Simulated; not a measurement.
Write the native input for the program that does the following.

- Task: single point
- Functional: PBEsol
- Potentials or basis: built-in PAW
- Cutoff: 420 eV (not typed: the program's choice for these potentials)
- k mesh: 10 × 10 × 10
- Occupations: fermi-dirac, width 0.05 eV
- Spin: no spin polarisation

Crystal: CoO.

```
Co O
1.0
     1.60222    0.92504    2.56647
    -1.60222    0.92504    2.56647
     0.00000   -1.85008    2.56647
Co O
1 1
Direct
  0.99898 0.99898 0.99898
  0.75102 0.75102 0.75102
```

Measurements of this composition are mostly on another form, of space group No. 225.

One way to write it, as run:

input.yaml

```yaml
crystal:
  lattice:
    - [1.6022198417, 0.9250420569, 2.5664708903]
    - [-1.6022198417, 0.9250420569, 2.5664708903]
    - [0.0, -1.8500841138, 2.5664708903]
  atoms:
    - { symbol: Co, position: [0.99897832, 0.99897832, 0.99897832] }
    - { symbol: O, position: [0.75102103, 0.75102103, 0.75102103] }
hamiltonian:
  xc: pbesol
  pseudopotentials: { kind: paw }
kpoints:
  mp_grid: { grid: [10, 10, 10] }
scf:
  occupations: { method: fermi_dirac, width: 0.05 }
output:
  forces: true
  stress: true
  eigenvalues: true
```

Potentials or basis: built-in PAW.

Command:

```console
$ dft run input.yaml --threads 2 --pin off --max-ram 5632MiB --backend cpu --events-out ev --progress --plain --runs-dir out
```

Results of the run:

```
Pressure               : -21.7 GPa
Largest force          : 0.173 eV/Å
Band gap on the k mesh : none (metal or under the smearing width)
```

Caveat: the pressure holds a Pulay correction of +0.7 GPa for the finite cutoff; an odd number of electrons without spin polarisation forces a metal; a magnetic or distorted state may lie lower; the run has no spin polarisation; semilocal functionals often make such compounds metallic where correlation or magnetic order opens a gap, which also shifts bond lengths; the PAW data sets come from PBE, with cores solved anew for the run's functional, which leaves a small shift of forces and pressure.

Run time: 1.8 s on 2 threads of Intel(R) Xeon(R) Platinum 8375C CPU @ 2.90GHz (Ice Lake), on a shared host, peak memory 0.41 GiB.
